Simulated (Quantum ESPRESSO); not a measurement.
The system is Te2Pd (Merenskyite).

```
Te Pd
1.0
     4.03650    0.00000    0.00000
    -2.01825    3.49571    0.00000
     0.00000    0.00000    5.12620
Te Pd
2 1
Direct
  0.66667 0.33333 0.75000
  0.33333 0.66667 0.25000
  0.00000 0.00000 0.00000
```

| Item | Value |
| --- | --- |
| Program | Quantum ESPRESSO 7.5 |
| Task | single point |
| Functional | PBE |
| Potentials or basis | SSSP 1.3 efficiency PBE |
| Cutoff | 816 eV |
| Density cutoff | 5987 eV |
| k mesh | 8 × 8 × 5 |
| Occupations | fermi-dirac, width 0.05 eV |
| Spin | no spin polarisation |

On this cell: pressure 7.8 GPa; largest force 1.107 eV/Å; band gap on the k mesh none (metal or under the smearing width).

The same run follows on a disturbed copy (atoms moved at random, drawn with an rms of 0.05 Å):

```
Te Pd
1.0
     4.03650    0.00000    0.00000
    -2.01825    3.49571    0.00000
     0.00000    0.00000    5.12620
Te Pd
2 1
Cartesian
  2.0611 1.1693 3.8206
  0.0439 2.2903 1.3198
  -0.0014 -0.0163 0.0462
```

What changes?

The energy (extrapolated to zero smearing) moves by -12.9 meV/atom; pressure 6.6 GPa; largest force 1.049 eV/Å; band gap on the k mesh none (metal or under the smearing width).

Forces in eV/Å, atoms in the order of the input:
```
Te  -0.230 -0.067 -0.637
Te  -0.278  0.110  1.006
Pd   0.508 -0.043 -0.369
```

Stress tensor (GPa, compression positive):
```
 6.70  0.13 -0.10
 0.13  7.58  0.51
-0.10  0.51  5.41
```

Caveats: the cell's inner coordinates are idealised or old, which leaves forces on the atoms.

Of two timed runs behind this (PBE single point; inputs of 3 atoms), the shorter needed 56 s of wall time and the longer 3.9 min, on one thread of Arm Neoverse V1. Launch command of the longer: `OMP_NUM_THREADS=1 pw.x -in pw.in > pw.out`. The hosts were shared, so the times are rough.
